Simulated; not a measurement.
Ga: the effect of target pressure

Ga:

```xyz
2
Lattice="1.4500 -4.0650 0.0000 1.4500 4.0650 0.0000 0.0000 0.0000 3.1700" Properties=species:S:1:pos:R:3 pbc="T T T"
Ga    1.4500    2.9837    2.3775
Ga    1.4500   -2.9837    0.7925
```

This isn't the form of Ga at room conditions, which is orthorhombic.

Alike in all runs:

| Item | Value |
| --- | --- |
| Program | unnamed code |
| Task | relaxation of cell and atoms |
| Functional | PBEsol |
| Potentials or basis | built-in PAW |
| Cutoff | 420 eV (not typed: the program's choice for these potentials) |
| k mesh | 10 × 10 × 8 |
| Occupations | fermi-dirac, width 0.05 eV |
| Spin | no spin polarisation |

Each run relaxes the cell or the atoms first.

| target pressure | relaxed volume (Å³/atom) |
| --- | --- |
| 0 GPa | 17.93 |
| 2 GPa | 17.39 |
| 5 GPa | 16.72 |
| 10 GPa | 15.87 |
| 20 GPa | ? |
| 30 GPa | 13.75 |

What does the run with target pressure 20 GPa give?

Relaxed volume 14.66 Å³/atom.

Worked out: In Murnaghan's law V^(-B') rises as a straight line in P. The other rows fit best with B' = 4.0, V0 = 17.92 Å³/atom and B0 = 64 GPa, which gives 14.62 Å³/atom at 20 GPa, against the run's 14.66.

Caveats: the plane-wave basis is chosen anew once the cell has moved, so the energies of steps on either side of that aren't comparable; the PAW data sets come from PBE, with cores solved anew for the run's functional, which leaves a small shift of forces and pressure; the volume moved by over 15 % (some runs).

Run times: 6 timed runs behind this (PBEsol cell relaxation; inputs of 2 atoms) took 12 to 21 s of wall time each (median 17 s), on 2 threads of AMD EPYC 7R13 (Zen 3). Launch command: `dft run input.yaml --threads 2 --pin off --max-ram 5632MiB --backend cpu --events-out ev --progress --plain --runs-dir out`. The hosts were shared with other jobs. The program was a development build.
